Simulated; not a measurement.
**Coordination and ⁸⁷Sr quadrupole coupling in SrP3**

Cell: a computed structure from the Materials Project (it need not be an observed phase), atoms as given.

Space group C2/m (No. 12); a = 11.5356, b = 7.4370, c = 8.6165 Å, β = 103.87°.

| site | Wyckoff | site symmetry | x | y | z |
| --- | --- | --- | --- | --- | --- |
| Sr1 | 4i | m | 0.9573 | 0.0000 | 0.2596 |
| Sr2 | 4i | m | 0.2933 | 0.0000 | 0.2231 |
| P5 | 8j | 1 | 0.4028 | 0.7636 | 0.9762 |
| P6 | 8j | 1 | 0.6515 | 0.7479 | 0.4867 |
| P7 | 4i | m | 0.6720 | 0.0000 | 0.1605 |
| P9 | 4i | m | 0.5852 | 0.0000 | 0.3662 |

One atom of each set is listed; the run and its k-mesh use a cell of 16 atoms with edges of 6.86, 6.86, 8.62 Å.

The numbers come from a DFT calculation (PBE, plane waves and PAW, scalar-relativistic, 420 eV cutoff, Γ-centred 6×6×4 k-points, Fermi–Dirac smearing 0.05 eV).

Q(⁸⁷Sr) = 305.0 mb.

(1) Rank these Sr sites by |C_Q|, smallest first.
A. Sr1: 9 P at 3.08–3.49 Å
B. Sr2: 13 P at 3.07–3.96 Å; also 4 Sr at 3.96–4.46 Å, 1 P at 4.53 Å

Answers

(1) B (17.8 MHz, η = 0.56), A (24.6 MHz, η = 0.87).

Like point charges on the first shell alone (each adding as 1/d³) would put Sr2 above Sr1: the covalent part of each bond and the atoms beyond the first shell count as well.

The largest force is 0.3 eV/Å, so the atoms aren't at the calculated equilibrium and relaxing them would move these values. Without spin–orbit coupling (the program notes it for Sr) the gradients can shift by some per cent, and by up to a factor of two, as the program warns. With a gap of 0.4 eV under a smearing of 0.05 eV the band edges are partly filled, so small gradients can hang on the smearing and the k-mesh.

Time and hardware: the run behind this (16 atoms in its input) needed 1.8 min (wall time) on one thread of Arm Neoverse V2. The command was `dft run input.yaml --threads 1 --pin off --max-ram 2560MiB --backend cpu --events-out ev --progress --plain --runs-dir out`. The host was shared, and the program was a development build.
